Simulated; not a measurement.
Runs of the program on CaSb2. It takes space group P2_1/m (No. 11, monoclinic). The conventional cell has a = 4.697 Å, b = 4.271 Å, c = 9.001 Å, α = 90.00°, β = 103.03°, γ = 90.00°. Around Sb (site symmetry m) lie 2 Sb at 2.96 Å and 4 Ca at 3.28 Å. Sb (site symmetry m) has 2 Sb at 2.91 Å and 2 Ca at 3.30 to 3.35 Å as nearest neighbours. Ca (site symmetry m) has 10 Sb at 3.28 to 3.73 Å as nearest neighbours. The cell is a database's computed one.

```tsv
task	level	spin	cell	k mesh	cutoff (eV)	smearing	points for each segment of the path	gap on the mesh (eV)	pressure (GPa)	relaxed volume (Å³/atom)	largest force (eV/Å)
single point	PBE	off	as given	6 × 6 × 3	420	gaussian 0.012 eV	-	-	0.2	-	(a)
band structure	revPBE	off	as given	6 × 6 × 3	420	fermi-dirac 0.05 eV	14	none	1.4	-	0.35
relaxation of cell and atoms	revPBE	off	relaxed	6 × 6 × 3	420	fermi-dirac 0.05 eV	-	-	0.0	(b)	0.01
band structure	RPBE	off	as given	6 × 6 × 3	420	fermi-dirac 0.05 eV	14	none	1.8	-	0.36
band structure	PBEsol	SOC, no magnetisation	as given	5 × 5 × 3	420	fermi-dirac 0.05 eV	14	none	-1.9	-	0.11
band structure	r2SCAN	off	as given	6 × 6 × 3	500	fermi-dirac 0.05 eV	14	none	-0.3	-	0.10
band structure	BLYP	off	as given	6 × 6 × 3	420	fermi-dirac 0.05 eV	14	none	3.2	-	0.30
relaxation of cell and atoms	RPBE	off	relaxed	6 × 6 × 3	420	fermi-dirac 0.05 eV	-	-	0.0	30.37	-
relaxation of cell and atoms	BLYP	off	relaxed	6 × 6 × 3	420	fermi-dirac 0.05 eV	-	-	0.0	(c)	0.01
```

Alike in all rows: potentials or basis built-in PAW.

**Question.** Fill in the values left out.

**Answer.** (a) 0.38; (b) 29.84; (c) 31.98.

Caveats: the PAW data sets come from PBE, with cores solved anew for the run's functional, which leaves a small shift of forces and pressure (some runs); spin-orbit coupling is left out, which moves the levels of the heavy elements (some runs); the plane-wave basis is chosen anew once the cell has moved, so the energies of steps on either side of that aren't comparable (some runs).

A k mesh can miss the band edges, and rows without SOC leave out spin-orbit coupling on Sb.

A gap of «none» marks a metal or a gap under the smearing width.

Cost: 9 timed runs behind this (inputs of 6 atoms) took 8.1 s to 7.2 min of wall time each (median 40 s), on 2 threads of AMD EPYC 7R43 (Zen 3). Among them: PBE single point, 8.1 s; BLYP band structure, 24 s; revPBE band structure, 38 s; revPBE cell relaxation, 54 s; BLYP cell relaxation, 1.8 min; PBEsol band structure with spin-orbit coupling, 7.2 min. Launch command: `dft run input.yaml --threads 2 --pin off --max-ram 5632MiB --backend cpu --events-out ev --progress --plain --runs-dir out`. This isn't a like-for-like benchmark. The hosts were shared, and the program was a development build.
